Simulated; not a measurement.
# YbSe: the cost of one run

Method: DFT PBE+U (U_eff = 6 eV on Yb 4f), scalar-relativistic, plane waves, PAW.

## Step 1: Starting point

The structure is cubic, space group Fm-3m (No. 225). The conventional cell has a = 5.968 Å, b = 5.968 Å, c = 5.968 Å, α = 90.00°, β = 90.00°, γ = 90.00°. Yb (site symmetry m-3m) has 6 Se at 2.98 Å as nearest neighbours. Se (site symmetry m-3m) is surrounded by 6 Yb at 2.98 Å.

Structure file:

```
Yb Se
1.0
     0.00000    2.98383    2.98383
     2.98383    0.00000    2.98383
     2.98383    2.98383    0.00000
Yb Se
1 1
Direct
  0.00000 0.00000 0.00000
  0.50000 0.50000 0.50000
```

This cell comes from an earlier session at PBE+U (U_eff = 6 eV on Yb 4f): 26.566 Å³/atom at -0.02 GPa, on a 10×10×10 mesh.

Volume factors to run: 0.980, 1.020, 0.960, 1.040.

## Step 2: At 0.980 of the relaxed volume

input.yaml

```yaml
crystal:
  lattice:
    - [0.0, 2.9638084858, 2.9638084858]
    - [2.9638084858, 0.0, 2.9638084858]
    - [2.9638084858, 2.9638084858, 0.0]
  atoms:
    - { symbol: Yb, position: [0.0, 0.0, 0.0] }
    - { symbol: Se, position: [0.5, 0.5, 0.5] }
basis:
  ecutwfc: 420
  ecutrho_ratio: 4
kpoints:
  mp_grid: { grid: [10, 10, 10] }
hamiltonian:
  xc: pbe
  hubbard: { sites: [{ species: Yb, l: f, u_eff: 6.0 }] }
scf:
  occupations: { method: gaussian, width: 0.05 }
output:
  forces: true
  stress: true
  eigenvalues: true
  populations: true
  hubbard: { sites: [{ species: Yb, l: f }] }
```

The run is started by

```console
$ dft run input.yaml --threads 2 --pin off --max-ram 5120MiB --backend cpu --events-out ev --progress --plain --runs-dir out
```

What time and memory should one allow on 2 threads of Arm Neoverse V1, shared host?

About 3.7 s, with a peak of 0.39 GiB.
